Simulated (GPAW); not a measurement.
TiC:

```
Ti C
1.0
     0.00000    2.16572    2.16572
     2.16572    0.00000    2.16572
     2.16572    2.16572    0.00000
Ti C
1 1
Direct
  0.00000 0.00000 0.00000
  0.50000 0.50000 0.50000
```

The cell is a database's computed one.

| Item | Value |
| --- | --- |
| Program | GPAW 26.7.0 |
| Task | relaxation of cell and atoms |
| Functional | BLYP |
| Potentials or basis | PAW data sets generated in the run's folder for this functional |
| Cutoff | 800 eV |
| Basis | pw |
| k mesh | 11 × 11 × 11 |
| Occupations | fermi-dirac, width 0.05 eV |
| Spin | no spin polarisation |

At the start: pressure 8.7 GPa; volume 10.16 Å³/atom.

**Question.** How do energy, volume and symmetry change on relaxing?

**Answer.** Over 3 steps the energy falls by 10.8 meV/atom and the volume is 10.51 Å³/atom (+3.5 %); space group Fm-3m (No. 225, to 0.05 Å).

Step by step:
```csv
step,energy change (eV),largest force (eV/Å),pressure (GPa),volume (Å³)
1,0.0000,0.0000,8.71,20.32
2,-0.0119,0.0000,5.61,20.56
3,-0.0216,0.0000,0.19,21.02
```

Final structure:
```
CELL_PARAMETERS angstrom
0.00000 2.19040 2.19040
2.19040 0.00000 2.19040
2.19040 2.19040 0.00000
ATOMIC_POSITIONS crystal
Ti 0.00000 0.00000 0.00000
C 0.50000 0.50000 0.50000
```

Caveat: the real-space grid changes only in steps as the cell moves.

Run time: the BLYP cell relaxation behind this (2 atoms in its input) took 67 s of wall time on one thread of Intel Xeon Platinum 8259CL (Skylake/Cascade Lake). The host was shared, so the time is rough.
